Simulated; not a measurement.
## Si: from supercell energies to defect levels (Zn on the Si site)

All numbers below come from an electronic-structure code, DFT PBE, scalar-relativistic, plane waves, PAW. Run with 420 eV cutoff, 2×2×2 k-mesh, shifted by half a step, Gaussian smearing of 0.01 eV, collinear spin in charge -1 alone.

Host crystal, relaxed:

```yaml
crystal:
  lattice:
    - [0.00000, 2.73505, 2.73505]
    - [2.73505, 0.00000, 2.73505]
    - [2.73505, 2.73505, 0.00000]
  atoms:
    - { symbol: Si, position: [0.75000, 0.75000, 0.75000] }
    - { symbol: Si, position: [0.50000, 0.50000, 0.50000] }
```

The Zn on the Si site was set at (0.750, 0.750, 0.750) of the host cell, in a supercell of 32 sites (655 Å³), relaxed at fixed cell in each charge q, from a start with the atoms near it displaced at random. The host's Kohn–Sham gap is 0.61 eV and its static dielectric constant 13.0 (mean). For each charge: the supercell's free energy over the neutral one with q electrons exchanged at the valence band top, F(q) − F(0) + qE_v; the image-charge term; and the term that aligns the potential far from the defect with the host's.

```csv
q,F(q) − F(0) + qE_v (eV),image charge (eV),alignment (eV)
0,0.000,0.000,0.000
-1,-0.155,0.184,-0.045
-2,-0.173,0.738,-0.185
```

Add the terms and find the levels between neighbouring charges, ε(q/q′) = [A(q′) − A(q)]/(q − q′), with and without the two corrections.

A(q): 0.000 eV for 0, -0.015 eV for -1, 0.380 eV for -2.
```tsv
level	corrected (eV over E_v)	uncorrected (eV)
(0/-1)	-0.02	-0.15
(-1/-2)	0.40	-0.02
```

As a check, a point charge in a simple cubic cell of this volume has q²αe²/(2εL) = 0.181 q² eV (e² = 14.40 eV Å, α = 2.837, L = 8.68 Å); the shape of the real cell can change it somewhat. The term grows as q², so it pushes donor levels down and acceptor levels up. The program doubts the alignment for q = -1, -2, so levels beside it are uncertain by about that term.

Which of these charges is lowest with the Fermi level at the valence band top, at mid-gap and at the conduction band bottom?

The line A(q) + qE_F that lies lowest gives the charge: -1 at E_F = 0.00 eV, -1 at E_F = 0.30 eV, -2 at E_F = 0.61 eV. (0/-1) falls outside this Kohn–Sham gap, so the change of charge isn't reached within it; the real gap is usually wider and may hold a localised level, while a level that comes from a carrier in the host's bands only marks the band edge and moves with it. In charge 0, -1 the cell has partly filled levels, from a carrier spread over the host's bands, a defect level that the small cell broadens into a band, or a degenerate defect level, so the levels beside it are doubtful. In charge 0 the extra carrier may sit in the host's bands, sampled away from their edge; a term of -0.02 eV would put the level beside it at that edge (it also undoes corrections that don't apply to a spread carrier) and isn't included above. Without the alignment that the program doubts, the level (0/-1) would lie at 0.03 eV, inside the gap, so these runs don't decide whether the defect changes charge there. Charges beyond those computed could lie lower near the band edges.

The neutral defect forms at 2.04 eV with atoms taken from and returned to the elements. What are the formation energies at those three Fermi levels, and what share of sites would hold the defect at 1200 K with E_F at mid-gap, if the host still stood at that temperature?

E_f = E_f(0) + A(q) + qE_F = 2.02, 1.72, 1.20 eV. In the dilute limit the share is exp(−E_f/k_BT) = exp(−1.718/0.1034) = 6.1×10⁻⁸, leaving out degeneracy and vibrational entropy. Both elements stand at their elemental potentials, a limit that the host or competing compounds often put out of reach. The small cell and the narrow Kohn–Sham gap leave errors of tenths of an eV or more, which change the share by orders of magnitude.

Cost: 4 runs of about 57 core-minutes in all, on Intel Xeon Processor @ 2.10GHz (Emerald Rapids) (shared hosts).